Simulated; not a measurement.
**P2S3 with Te replacing S: gradients before and after relaxing the atoms**

Start: a supercell of P2S3 (space group P2_1/m) built from a computed structure from the Materials Project (it need not be an observed phase), with all atoms left at the host's positions.

Space group Cm (No. 8); a = 13.5497, b = 21.6020, c = 9.7055 Å, β = 133.37°.

| site | Wyckoff | site symmetry | x | y | z |
| --- | --- | --- | --- | --- | --- |
| P1 | 4b | 1 | 0.3866 | 0.5682 | 0.2693 |
| P2 | 4b | 1 | 0.3866 | 0.0682 | 0.2693 |
| P3 | 4b | 1 | 0.3634 | 0.3182 | 0.7307 |
| P4 | 4b | 1 | 0.3634 | 0.8182 | 0.7307 |
| P9 | 2a | m | 0.0259 | 0.0000 | 0.5101 |
| P10 | 2a | m | 0.5259 | 0.0000 | 0.5101 |
| P11 | 4b | 1 | 0.2241 | 0.2500 | 0.4899 |
| P13 | 2a | m | 0.7348 | 0.0000 | 0.3888 |
| P14 | 2a | m | 0.2348 | 0.0000 | 0.3888 |
| P15 | 4b | 1 | 0.5152 | 0.2500 | 0.6112 |
| S17 | 4b | 1 | 0.4473 | 0.3544 | 0.2529 |
| S18 | 4b | 1 | 0.4473 | 0.8544 | 0.2529 |
| S19 | 4b | 1 | 0.8027 | 0.1044 | 0.7471 |
| S20 | 4b | 1 | 0.3027 | 0.1044 | 0.7471 |
| S25 | 4b | 1 | 0.7208 | 0.0786 | 0.2472 |
| S26 | 4b | 1 | 0.2208 | 0.0786 | 0.2472 |
| S27 | 4b | 1 | 0.5292 | 0.3286 | 0.7528 |
| S28 | 4b | 1 | 0.5292 | 0.8286 | 0.7528 |
| S33 | 2a | m | 0.3360 | 0.5000 | 0.0711 |
| S34 | 2a | m | 0.3360 | 0.0000 | 0.0711 |
| S35 | 4b | 1 | 0.4140 | 0.2500 | 0.9289 |
| Te | 2a | m | 0.4508 | 0.5000 | 0.6345 |
| S38 | 2a | m | 0.4508 | 0.0000 | 0.6345 |
| S39 | 4b | 1 | 0.2992 | 0.2500 | 0.3655 |

One atom of each set is listed; the run and its k-mesh use a cell of 40 atoms with edges of 12.90, 9.71, 12.75 Å.

Computed with an electronic-structure code: DFT, PBE, plane waves and PAW, scalar-relativistic, 420 eV cutoff, Γ-centred 2×2×2 k-points, Fermi–Dirac smearing 0.01 eV.

The largest force at the start is 11 eV/Å. Relaxing the ions at fixed cell moves them by 0.401 Å at most (atom 37, Te) and 0.092 Å rms.

| site | moved (Å) | first shell before | first shell after | V_zz before (10²¹ V/m²) | η before |
| --- | --- | --- | --- | --- | --- |
| P2 | 0.053 | 3 S at 1.92–2.13 Å, 1 P at 2.27 Å | 3 S at 1.94–2.15 Å, 1 P at 2.29 Å | -5.45 | 0.45 |
| P9 | 0.193 | 1 Te at 2.04 Å, 2 P at 2.27 Å | 2 P at 2.27 Å, 1 Te at 2.41 Å | -10.06 | 0.54 |
| P13 | 0.068 | 2 S at 2.11 Å, 1 Te at 2.16 Å | 2 S at 2.12 Å, 1 Te at 2.54 Å | -13.04 | 0.35 |
| S17 | 0.040 | 1 P at 1.92 Å | 1 P at 1.94 Å | 18.11 | 0.07 |
| S19 | 0.069 | 1 P at 1.92 Å | 1 P at 1.94 Å | 18.22 | 0.04 |
| S20 | 0.088 | 1 P at 1.92 Å | 1 P at 1.94 Å | 18.36 | 0.06 |
| S25 | 0.025 | 2 P at 2.11–2.12 Å, angle 104° | 2 P at 2.12–2.14 Å, angle 105° | -19.87 | 0.57 |
| S33 | 0.018 | 2 P at 2.13 Å, angle 88° | 2 P at 2.15 Å, angle 86° | -18.83 | 0.58 |
| S34 | 0.080 | 2 P at 2.13 Å, angle 88° | 2 P at 2.15 Å, angle 87° | -18.37 | 0.63 |
| Te | 0.401 | 2 P at 2.04–2.16 Å, angle 101° | 2 P at 2.41–2.54 Å, angle 90° | 46.1 | 0.63 |

(1) How do the gradients change?

Answers

(1) 

| site | V_zz after | η after | change of V_zz |
| --- | --- | --- | --- |
| P2 | -5.31 | 0.47 | +0.14 |
| P9 | -8.26 | 0.35 | +1.80 |
| P13 | -10.40 | 0.25 | +2.64 |
| S17 | 18.99 | 0.05 | +0.88 |
| S19 | 19.20 | 0.03 | +0.98 |
| S20 | 19.25 | 0.07 | +0.89 |
| S25 | -20.6 | 0.59 | -0.69 |
| S33 | -19.10 | 0.53 | -0.27 |
| S34 | -18.36 | 0.60 | +0.01 |
| Te | -78.5 | 0.49 | – |

The largest change of V_zz along a kept axis is on P13, from -13.04 to -10.40. The whole tensor moves most on Te, by 41.00 along its most changed direction. In per cent, |V_zz| changes by -20 to -3 on P, 0 to +5 on S (all sites that start above 0.5, bar those whose gradient vanishes or changes sign or whose main axis turns by over 40°). Where |V_zz| stays above 0.1 and the axes keep their order, η moves most on P9, from 0.54 to 0.35. On Te the largest principal value lies along another axis in the second run, so the two V_zz can't be compared directly. The table leaves out 14 of the 24 sites, with |V_zz| up to 20.44; their tensors move by 0.93 at most along any direction. The statements above cover all sites. The host's own positions weren't relaxed first, so part of the change far from the defect can be the host's relaxation.

The defect repeats with the cell of 40 atoms, so it feels its images: sites between two images don't show the values beside a lone defect, and zeros or small values of η there can come from the images' arrangement. P and S carry a gradient in the pure host already, so the values there aren't the defect's effect alone. Without spin–orbit coupling the gradients at and beside Te can be off by some per cent, at some sites by more.
Before: The neighbours have not yet relaxed around the defect (largest force 11 eV/Å), so the values at and beside it are those of a strained start, not of the defect in a real crystal.
After: The relaxation keeps the site symmetry m of the start, so the impurity can move only within its mirror plane; a start off the site could end lower.

Timing: of two timed runs behind this (inputs of 40 atoms), the shorter needed 2.4 min of wall time and the longer 9.9 min, on one thread of Arm Neoverse V1. Launch command: `dft run input.yaml --threads 1 --pin off --max-ram 3072MiB --backend cpu --events-out ev --progress --plain --runs-dir out`. The machines were shared with other jobs. The program was a development build.
